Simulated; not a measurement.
Computed with DFT PBE, scalar-relativistic, plane waves, PAW. Settings: cutoff 420 eV, Γ-centred meshes spaced at most about 0.3 Å⁻¹, and about 0.25 Å⁻¹ or finer for metals (2π included), Gaussian smearing. Spin is collinear in cells that carry moments; the others ran without spin or lost their moments.

All energies are static (0 K, no zero-point motion).

**Question.** Order these relaxed structures of LiTiTe2 by energy, lowest first, with the energy over the lowest of them.
A.
(parallel moments up to 0.8 μB)
```
Li Ti Te
1.0
     3.97377    0.00000    0.00000
    -1.98689    3.44139    0.00000
     0.00000    0.00000    6.90882
Li Ti Te
1 1 2
Cartesian
  0.0000 0.0000 3.4544
  0.0000 0.0000 0.0000
  0.0000 2.2943 1.6554
  1.9869 1.1471 5.2534
```

B.
(no moments)
```
Li Ti Te
1.0
     5.25513    0.00000    0.00000
     0.00000    5.25513    0.00000
     0.00000    0.00000    3.37979
Li Ti Te
1 1 2
Direct
  0.00000 0.00000 0.00000
  0.50000 0.50000 0.50000
  0.50000 0.00000 0.00000
  0.00000 0.50000 0.00000
```

C.
(no moments)
```
Li Ti Te
1.0
     3.88817    0.00000    0.00000
    -1.94408    3.36725    0.00000
     0.00000    0.00000   14.87481
Li Ti Te
2 2 4
Direct
  0.33333 0.66667 0.75000
  0.66667 0.33333 0.25000
  0.00000 0.00000 0.50000
  0.00000 0.00000 0.00000
  0.33333 0.66667 0.38571
  0.66667 0.33333 0.88570
  0.66667 0.33333 0.61430
  0.33333 0.66667 0.11429
```

**Answer.** A (0 meV/atom), C (85 meV/atom), B (575 meV/atom). Forms: A P-3m1; C P6_3/mmc; B P4/mmm. Counting Te atoms around Li and Ti (those within 1.25 times the shortest such distance or 1.15 times the sum of covalent radii, 1.27 where that leaves under three): A has Li 6, Ti 6; C has Li 6, Ti 6; B has Li 4, Ti 8. Origin: A, reached from a Materials Project cell; B and C, invented.

These runs have no spin–orbit coupling, which can matter for Te. The magnetic state reached may not be the lowest. Cells relaxed within their symmetry can be saddle points. Some types were kept out of the candidates beforehand, so the set may lack a known form.
